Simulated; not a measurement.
input.yaml

```yaml
crystal:
  lattice:
    - [6.1948370619, 0.0, 0.0]
    - [0.0, 6.1948370619, 0.0]
    - [0.0, 0.0, 6.1948370619]
  atoms:
    - { symbol: Te, position: [0.3717915522, 0.3717915522, 0.3717915522] }
    - { symbol: Te, position: [0.1282084478, 0.6282084478, 0.8717915522] }
    - { symbol: Te, position: [0.8717915522, 0.1282084478, 0.6282084478] }
    - { symbol: Te, position: [0.6282084478, 0.8717915522, 0.1282084478] }
    - { symbol: Te, position: [0.6282084478, 0.6282084478, 0.6282084478] }
    - { symbol: Te, position: [0.8717915522, 0.3717915522, 0.1282084478] }
    - { symbol: Te, position: [0.1282084478, 0.8717915522, 0.3717915522] }
    - { symbol: Te, position: [0.3717915522, 0.1282084478, 0.8717915522] }
    - { symbol: Ru, position: [0.0, 0.0, 0.0] }
    - { symbol: Ru, position: [0.5, 0.0, 0.5] }
    - { symbol: Ru, position: [0.5, 0.5, 0.0] }
    - { symbol: Ru, position: [0.0, 0.5, 0.5] }
basis:
  ecutwfc: 420
kpoints:
  mp_grid: { grid: [6, 6, 6] }
hamiltonian:
  xc: pbe
scf:
  occupations: { method: gaussian, width: 0.1 }
output:
  forces: true
  stress: true
  eigenvalues: true
relax:
  adjacent_minimum: "off"
  f_tol: 0.01
  max_steps: 30
```

Launched with
```bash
dft run input.yaml --threads 2 --pin off --max-ram 5120MiB --backend cpu --events-out ev --progress --plain --runs-dir out
```

These are results of DFT PBE, scalar-relativistic, plane waves, PAW, not measurements.

Abridged output (final results; tables in files aren't shown):

```
SCF converged after 6 iterations
Free energy (F): -79356.302027 eV
Harris-Foulkes:  -79356.302027 eV  (|F-HF|=4.37e-11)
Internal energy: -79356.299876 eV  (E = F + TS)
E sigma→0 (E₀):  -79356.300952 eV
Entropy (-TS):   -0.002152 eV (-0.179 meV/atom)
Fermi energy:    16.478420 eV
--- Per-component energies (eV) ---
  E_band       = -1749.871407
  E_kinetic    = 3556.626320
  E_local      = -13371.121494  (includes V_loc(G=0)·N_el)
  E_nonlocal   = -1097.041450
  E_hartree    = 7462.450792
  E_xc         = -1777.190379
  E_vxc        = -1818.971073  (∫ρ·V_xc dr)
  E_paw        = -51154.946385  (= ΣΔE_a)
  E_vpaw       = -3944.262238  (= ΣTr[D̂ρ^β])
  E_aug_tail   = -0.002491  (compensation charges beyond the density's cutoff)
  E_ewald      = -22975.074789
  E_smearing   = -0.002152  (= −TS)
--- Forces (eV/Å), atoms counted from 1 ---
  atom   1  Te    -0.00017148    -0.00017148    -0.00017148
  atom   2  Te     0.00017148     0.00017148    -0.00017148
  atom   3  Te    -0.00017148     0.00017148     0.00017148
  atom   4  Te     0.00017148    -0.00017148     0.00017148
  atom   5  Te     0.00017148     0.00017148     0.00017148
  atom   6  Te    -0.00017148    -0.00017148     0.00017148
  atom   7  Te     0.00017148    -0.00017148    -0.00017148
  atom   8  Te    -0.00017148     0.00017148    -0.00017148
  atom   9  Ru     0.00000000     0.00000000     0.00000000
  atom  10  Ru     0.00000000     0.00000000     0.00000000
  atom  11  Ru     0.00000000     0.00000000     0.00000000
  atom  12  Ru     0.00000000     0.00000000     0.00000000
--- Stress (GPa, compression-positive) ---
       19.976838       0.000000       0.000000
        0.000000      19.976838       0.000000
        0.000000       0.000000      19.976838
  P = ⅓ Tr σ = 19.9768 GPa (199.768 kbar)
--- Band table (eV; the first three rows and the last of 24) ---
  k-point 0: bands = ["-55.3157", "-55.3154", "-55.3154", "-55.3154", "-25.5112", "-25.5112", "-25.5112", "-25.5102", "-25.5102", "-25.5102", "-25.5100", "-25.5100", "-25.2529", "-25.2529", "-25.2529", "-25.2514", "-20.7114", "-20.7114", "-20.7114", "-20.7021", "-20.6129", "-20.6129", "-20.6129", "-20.6004", "-20.6004", "-20.5981", "-20.5981", "-20.5981", "-20.5688", "-20.5688", "-20.5659", "-20.5659", "-20.5659", "-20.5630", "-20.5584", "-20.5584", "-20.5584", "-20.5513", "-20.5513", "-20.5513", "-20.4934", "-20.4934", "-20.4934", "-20.4848", "-20.4848", "-20.4848", "-20.4805", "-20.4805", "-20.4684", "-20.4684", "-20.4684", "-20.4667", "-20.4667", "-20.4637", "-20.4637", "-20.4637", "1.998 ...
  k-point 1: bands = ["-55.3156", "-55.3154", "-55.3154", "-55.3154", "-25.5111", "-25.5111", "-25.5111", "-25.5103", "-25.5102", "-25.5102", "-25.5101", "-25.5100", "-25.2529", "-25.2529", "-25.2528", "-25.2515", "-20.7108", "-20.7106", "-20.7101", "-20.7021", "-20.6127", "-20.6125", "-20.6124", "-20.6017", "-20.6005", "-20.5994", "-20.5992", "-20.5986", "-20.5684", "-20.5671", "-20.5658", "-20.5653", "-20.5649", "-20.5640", "-20.5591", "-20.5586", "-20.5576", "-20.5526", "-20.5521", "-20.5518", "-20.4926", "-20.4918", "-20.4917", "-20.4850", "-20.4845", "-20.4830", "-20.4814", "-20.4797", "-20.4696", "-20.4688", "-20.4685", "-20.4682", "-20.4665", "-20.4649", "-20.4645", "-20.4641", "2.099 ...
  k-point 2: bands = ["-55.3156", "-55.3155", "-55.3154", "-55.3154", "-25.5110", "-25.5110", "-25.5109", "-25.5104", "-25.5104", "-25.5104", "-25.5101", "-25.5100", "-25.2529", "-25.2529", "-25.2525", "-25.2518", "-20.7094", "-20.7091", "-20.7069", "-20.7024", "-20.6120", "-20.6112", "-20.6112", "-20.6050", "-20.6021", "-20.6016", "-20.6007", "-20.5997", "-20.5674", "-20.5657", "-20.5650", "-20.5637", "-20.5634", "-20.5633", "-20.5605", "-20.5595", "-20.5569", "-20.5555", "-20.5537", "-20.5530", "-20.4903", "-20.4885", "-20.4871", "-20.4855", "-20.4840", "-20.4828", "-20.4787", "-20.4775", "-20.4734", "-20.4732", "-20.4706", "-20.4689", "-20.4672", "-20.4660", "-20.4658", "-20.4646", "2.395 ...
  k-point 23: bands = ["-55.3155", "-55.3155", "-55.3155", "-55.3155", "-25.5107", "-25.5107", "-25.5107", "-25.5107", "-25.5104", "-25.5104", "-25.5104", "-25.5104", "-25.2526", "-25.2526", "-25.2526", "-25.2526", "-20.6996", "-20.6996", "-20.6996", "-20.6996", "-20.6148", "-20.6148", "-20.6148", "-20.6148", "-20.6013", "-20.6013", "-20.6013", "-20.6013", "-20.5634", "-20.5634", "-20.5634", "-20.5634", "-20.5634", "-20.5634", "-20.5634", "-20.5634", "-20.5571", "-20.5571", "-20.5571", "-20.5571", "-20.4859", "-20.4859", "-20.4859", "-20.4859", "-20.4796", "-20.4796", "-20.4796", "-20.4796", "-20.4713", "-20.4713", "-20.4713", "-20.4713", "-20.4694", "-20.4694", "-20.4694", "-20.4694", "3.95 ...
--- Relaxed structure (3 steps of the walk, 2 accepted, 0 SCFs on fresh bases) ---
  F+E_penalty+E_count = -79356.30202731 eV   max|allowed force component| = 1.715e-4 eV/Å
  atoms:
    - { symbol: Te, position: [0.37157496, 0.37157496, 0.37157496] }
    - { symbol: Te, position: [0.12842503, 0.62842503, 0.87157496] }
    - { symbol: Te, position: [0.87157496, 0.12842503, 0.62842503] }
    - { symbol: Te, position: [0.62842503, 0.87157496, 0.12842503] }
    - { symbol: Te, position: [0.62842503, 0.62842503, 0.62842503] }
    - { symbol: Te, position: [0.87157496, 0.37157496, 0.12842503] }
    - { symbol: Te, position: [0.12842503, 0.87157496, 0.37157496] }
    - { symbol: Te, position: [0.37157496, 0.12842503, 0.87157496] }
    - { symbol: Ru, position: [0.0, 0.0, 0.0] }
    - { symbol: Ru, position: [0.5, 0.0, 0.5] }
    - { symbol: Ru, position: [0.5, 0.5, 0.0] }
    - { symbol: Ru, position: [0.0, 0.5, 0.5] }
```

The relaxation met its thresholds.

Time: 73 s on 2 threads of Arm Neoverse V1 (shared host), peak memory 0.89 GiB.